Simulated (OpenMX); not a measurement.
# PtS2 (P-3m1) in OpenMX: reference runs, part 2 of 2

OpenMX 3.8.5. Earlier steps stand in the parts before.

### 3 Single point, PBE (atoms moved at random, drawn with an rms of 0.05 Å)

The input, PtS2.dat:

```
System.CurrrentDirectory             ./
System.Name                          PtS2
DATA.PATH                            ./DFT_DATA13
level.of.stdout                      1
level.of.fileout                     0
Species.Number                       2
<Definition.of.Atomic.Species
  Pt  Pt7.0-s3p2d2f1         Pt_PBE13
  S   S7.0-s2p2d1f1          S_PBE13
Definition.of.Atomic.Species>

Atoms.Number                         3
Atoms.SpeciesAndCoordinates.Unit     FRAC
<Atoms.SpeciesAndCoordinates
    1  Pt   -0.0005740000   -0.0065100000    0.0100490000   8.000  8.000
    2  S     0.6671830000    0.3310740000    0.7716870000   3.000  3.000
    3  S     0.3350640000    0.6714820000    0.2343540000   3.000  3.000
Atoms.SpeciesAndCoordinates>

Atoms.UnitVectors.Unit               Ang
<Atoms.UnitVectors
     3.5432000000    0.0000000000    0.0000000000
    -1.7716000000    3.0685012107    0.0000000000
     0.0000000000    0.0000000000    5.0388000000
Atoms.UnitVectors>

scf.XcType                           GGA-PBE
scf.SpinPolarization                 off
scf.ElectronicTemperature            580.226
scf.energycutoff                     400.0
scf.maxIter                          100
scf.EigenvalueSolver                 band
scf.Kgrid                            9 9 5
scf.Mixing.Type                      rmm-diisk
scf.Init.Mixing.Weight               0.05
scf.Min.Mixing.Weight                0.001
scf.Max.Mixing.Weight                0.3
scf.Mixing.History                   25
scf.Mixing.StartPulay                8
scf.criterion                        1.0e-8
scf.stress.tensor                    on
MD.Type                              nomd
```

Potentials or basis: OpenMX 2013 PBE set, Pt7.0-s3p2d2f1, S7.0-s2p2d1f1, grid cutoff 400 Ry.

Run with:

```console
$ openmx PtS2.dat -nt 1 > PtS2.std
```

PtS2.out:

```text
Required cutoff energy (Ryd) for 3D-grids = 400.0000
      Used cutoff energy (Ryd) for 3D-grids = 380.4122, 380.4122, 391.8775
  Num. of grids of a-, b-, and c-axes = 36, 36, 60

  Num.Grid1.    36
  Num.Grid2.    36
  Num.Grid3.    60

  Cell_Volume =    369.696717264972 (Bohr^3)
  GridVol     =      0.004754330212 (Bohr^3)
  Cell vectors (bohr) of the grid cell (gtv)
    gtv_a =  0.185991031187,  0.000000000000,  0.000000000000
    gtv_b = -0.092995515594,  0.161072957885,  0.000000000000
    gtv_c =  0.000000000000,  0.000000000000,  0.158699188521
    |gtv_a| =  0.185991031187
    |gtv_b| =  0.185991031188
    |gtv_c| =  0.158699188521

***********************************************************

***********************************************************
                  SCF history at MD= 1
***********************************************************

   SCF=   1  NormRD=  1.000000000000  Uele= -20.770148979751
   SCF=   2  NormRD=  2.160603057790  Uele= -20.991135575486
   SCF=   3  NormRD=  2.109902373480  Uele= -21.014351255966
   SCF=   4  NormRD=  1.106295607442  Uele= -21.510280132574
   SCF=   5  NormRD=  0.636064097375  Uele= -21.750143942725
   SCF=   6  NormRD=  0.436653708808  Uele= -21.775959779046
   SCF=   7  NormRD=  0.307567928533  Uele= -21.772400913626
   SCF=   8  NormRD=  0.216655820571  Uele= -21.769409075039
   SCF=   9  NormRD=  0.005317596302  Uele= -21.758401506182
   SCF=  10  NormRD=  0.003394422779  Uele= -21.753319410408
   SCF=  11  NormRD=  0.002657446820  Uele= -21.756197489019
   SCF=  12  NormRD=  0.000298499795  Uele= -21.754807571066
   SCF=  13  NormRD=  0.000187513435  Uele= -21.754809689126
   SCF=  14  NormRD=  0.000033808270  Uele= -21.754829127628
   SCF=  15  NormRD=  0.000004424609  Uele= -21.754819950721
   SCF=  16  NormRD=  0.000001093628  Uele= -21.754819143018
   SCF=  17  NormRD=  0.000000309306  Uele= -21.754819604398
   SCF=  18  NormRD=  0.000000043682  Uele= -21.754819665873
   SCF=  19  NormRD=  0.000000002160  Uele= -21.754819667157

***********************************************************
        Total energy (Hartree) at MD = 1
***********************************************************

  Uele.        -21.754819667157

  Ukin.         41.763765798825
  UH0.       -1285.270122757966
  UH1.           0.028390194450
  Una.         -31.784606906314
  Unl.         -11.077184277833
  Uxc0.         -9.680262091276
  Uxc1.         -9.680262091276
  Ucore.      1193.036266244315
  Uhub.          0.000000000000
  Ucs.           0.000000000000
  Uzs.           0.000000000000
  Uzo.           0.000000000000
  Uef.           0.000000000000
  UvdW           0.000000000000
  Utot.       -112.664015887075

  Note:
[... 19 lines left out ...]
  (see also PRB 72, 045121(2005) for the energy contributions)

  Chemical potential (Hartree)      -0.168227523100

***********************************************************
           Eigenvalues (Hartree) of SCF KS-eq.
***********************************************************

   Chemical Potential (Hatree) =  -0.16822752309963
   Number of States            =  28.00000000000009
   Eigenvalues
              Up-spin           Down-spin

   kloop=0
   k1=  -0.44444 k2=  -0.44445 k3=  -0.40000

    1   -2.17091587998785  -2.17091587998785
    2   -2.16942881047410  -2.16942881047410
    3   -2.16153757858723  -2.16153757858723
    4   -0.68328886973299  -0.68328886973299
    5   -0.66682935842979  -0.66682935842979
    6   -0.46331513891976  -0.46331513891976
[... 12 lines left out ...]
   19    0.12491954842144   0.12491954842144
   20    0.16500048645506   0.16500048645506
   [... 46 higher levels ...]
[... 4 lines left out ...]
    1   -2.17091733641764  -2.17091733641764
    2   -2.16942828983305  -2.16942828983305
    3   -2.16154129887441  -2.16154129887441
    4   -0.68191076342444  -0.68191076342444
    5   -0.66987346074810  -0.66987346074810
    6   -0.45934251059595  -0.45934251059595
[... 12 lines left out ...]
   19    0.12185607452808   0.12185607452808
   20    0.17610574846869   0.17610574846869
   [... 46 higher levels ...]

   [... 200 further k-points ...]

   kloop=202
   k1=   0.00000 k2=  -0.00000 k3=   0.00000

    1   -2.16989045069756  -2.16989045069756
    2   -2.16899704880063  -2.16899704880063
    3   -2.16163808571346  -2.16163808571346
    4   -0.75438011098408  -0.75438011098408
    5   -0.63897208431993  -0.63897208431993
    6   -0.44254266671711  -0.44254266671711
[... 12 lines left out ...]
   19    0.10490427533207   0.10490427533207
   20    0.10786760979546   0.10786760979546
   [... 46 higher levels ...]

***********************************************************
                   Mulliken populations
***********************************************************

  Total spin moment (muB)   0.000000000

                    Up spin      Down spin     Sum           Diff
      1   Pt      7.827066967  7.827066967  15.654133934   0.000000000
      2    S      3.081850627  3.081850627   6.163701254   0.000000000
      3    S      3.091082406  3.091082406   6.182164812   0.000000000

 Sum of MulP: up   =    14.00000 down          =    14.00000
              total=    28.00000 ideal(neutral)=    28.00000

  Decomposed Mulliken populations

    1   Pt          Up spin      Down spin     Sum           Diff
            multiple
  s           0    0.166083773  0.166083773   0.332167546   0.000000000
   sum over m      0.166083773  0.166083773   0.332167546   0.000000000
  s           1    0.010044756  0.010044756   0.020089512   0.000000000
   sum over m      0.010044756  0.010044756   0.020089512   0.000000000
  s           2    0.000011254  0.000011254   0.000022508   0.000000000
   sum over m      0.000011254  0.000011254   0.000022508   0.000000000
   sum over m+mul  0.176139783  0.176139783   0.352279566   0.000000000
  px          0    0.995185131  0.995185131   1.990370262   0.000000000
  py          0    0.995079671  0.995079671   1.990159342   0.000000000
  pz          0    0.995598411  0.995598411   1.991196821   0.000000000
   sum over m      2.985863213  2.985863213   5.971726426   0.000000000
  px          1    0.138554408  0.138554408   0.277108817   0.000000000
  py          1    0.137989488  0.137989488   0.275978976   0.000000000
  pz          1    0.120548836  0.120548836   0.241097672   0.000000000
   sum over m      0.397092732  0.397092732   0.794185465   0.000000000
   sum over m+mul  3.382955945  3.382955945   6.765911891   0.000000000
  d3z^2-r^2   0    0.940338709  0.940338709   1.880677418   0.000000000
  dx^2-y^2    0    0.821177924  0.821177924   1.642355848   0.000000000
  dxy         0    0.823182604  0.823182604   1.646365207   0.000000000
  dxz         0    0.770064686  0.770064686   1.540129372   0.000000000
  dyz         0    0.773259464  0.773259464   1.546518928   0.000000000
   sum over m      4.128023387  4.128023387   8.256046773   0.000000000
  d3z^2-r^2   1    0.005383718  0.005383718   0.010767436   0.000000000
  dx^2-y^2    1    0.001708631  0.001708631   0.003417261   0.000000000
  dxy         1    0.002347081  0.002347081   0.004694163   0.000000000
  dxz         1    0.010417817  0.010417817   0.020835634   0.000000000
  dyz         1    0.010070665  0.010070665   0.020141330   0.000000000
[... 55 lines left out ...]
   sum over m      2.055591010  2.055591010   4.111182020   0.000000000
  px          1    0.001831687  0.001831687   0.003663375   0.000000000
  py          1    0.002159017  0.002159017   0.004318033   0.000000000
  pz          1    0.003811859  0.003811859   0.007623718   0.000000000
   sum over m      0.007802563  0.007802563   0.015605126   0.000000000
   sum over m+mul  2.063393573  2.063393573   4.126787147   0.000000000
  d3z^2-r^2   0    0.021227395  0.021227395   0.042454790   0.000000000
  dx^2-y^2    0    0.028625726  0.028625726   0.057251451   0.000000000
  dxy         0    0.027840179  0.027840179   0.055680358   0.000000000
  dxz         0    0.025532282  0.025532282   0.051064564   0.000000000
  dyz         0    0.024475771  0.024475771   0.048951543   0.000000000
   sum over m      0.127701353  0.127701353   0.255402706   0.000000000
   sum over m+mul  0.127701353  0.127701353   0.255402706   0.000000000
  f5z^2-3r^2  0    0.000595087  0.000595087   0.001190174   0.000000000
  f5xz^2-xr^2 0   -0.008458773 -0.008458773  -0.016917546   0.000000000
  f5yz^2-yr^2 0   -0.008354188 -0.008354188  -0.016708375   0.000000000
  fzx^2-zy^2  0   -0.002908885 -0.002908885  -0.005817770   0.000000000
  fxyz        0   -0.002892404 -0.002892404  -0.005784807   0.000000000
  fx^3-3*xy^2 0   -0.009047000 -0.009047000  -0.018093999   0.000000000
  f3yx^2-y^3  0    0.000756329  0.000756329   0.001512659   0.000000000
   sum over m     -0.030309832 -0.030309832  -0.060619665   0.000000000
   sum over m+mul -0.030309832 -0.030309832  -0.060619665   0.000000000

***********************************************************
       xyz-coordinates (Ang) and forces (Hartree/Bohr)
***********************************************************

<coordinates.forces
  3
    1    Pt     1.78110   3.04853   0.05063  -0.003579742040  0.010108684271 -0.015449127306
    2     S     1.77743   1.01590   3.88838   0.000362059864 -0.001878218642 -0.017641880840
    3     S    -0.00240   2.06044   1.18086   0.003252133652 -0.008460161745  0.033116243450
coordinates.forces>

***********************************************************
       Fractional coordinates of the final structure
***********************************************************

     1     Pt     0.99942600000000   0.99349000000000   0.01004900000000
     2      S     0.66718300000000   0.33107400000000   0.77168700000000
     3      S     0.33506400000000   0.67148200000000   0.23435400000000
```

Results:

```yaml
Free_energy: -3065.7441 eV
Pressure: 12.6 GPa
Largest_force: 1.766 eV/Å
Band_gap_on_the_k_mesh: 0.91 eV, indirect (least direct gap 1.02 eV)
Mulliken_charges: Pt +0.35; S -0.16, -0.18 e
```

Forces on the atoms (eV/Å):
```
Pt  -0.184  0.520 -0.794
S    0.019 -0.097 -0.907
S    0.167 -0.435  1.703
```

Levels at points of the mesh, in eV from the valence-band top:
| k point | band 12 | band 13 | band 14 | band 15 | band 16 | band 17 |
| --- | --- | --- | --- | --- | --- | --- |
| (0.00, 0.00, 0.00) | -1.17 | -1.10 | -0.07 | 2.29 | 2.36 | 4.82 |

Caveat: Mulliken charges move with the basis; spin-orbit coupling is left out, which moves the levels of the heavy elements; an odd mesh through Γ misses points on the zone boundary, where band edges often lie; the basis of atomic orbitals isn't converged, which shifts pressures, moduli and gaps.
